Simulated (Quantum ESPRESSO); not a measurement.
The system is TaSeS.

```
S Se Ta
1.0
     3.43333    0.00000    0.00000
    -1.71666    2.97335    0.00000
     0.00000    0.00000   12.79990
S Se Ta
2 2 2
Direct
  0.33333 0.66667 0.12275
  0.33333 0.66667 0.62275
  0.66667 0.33333 0.37195
  0.66667 0.33333 0.87195
  0.00000 0.00000 0.00530
  0.00000 0.00000 0.50530
```

The cell comes from a database or a generator and needn't be the stable form of this composition.

Program: Quantum ESPRESSO 7.5. Alike in all runs: task single point; level LDA+U; potentials or basis GBRV 1.5 LDA; spin collinear, antiferromagnetic start; cell as given; k mesh 4 × 4 × 1; cutoff (eV) 762; smearing gaussian 0.05 eV; the mesh is coarse, so values aren't converged. Hardware: 2 MPI ranks on Arm Neoverse V1 (shared host).

Problem. Order these runs on this cell by their wall time, lowest first.
A. U Ta d U = 1 eV
B. U Ta d U = 8 eV
C. U Ta d U = 4 eV

Solution. A (120 s), C (310 s), B (620 s).

Caveats: all runs use coarse meshes.
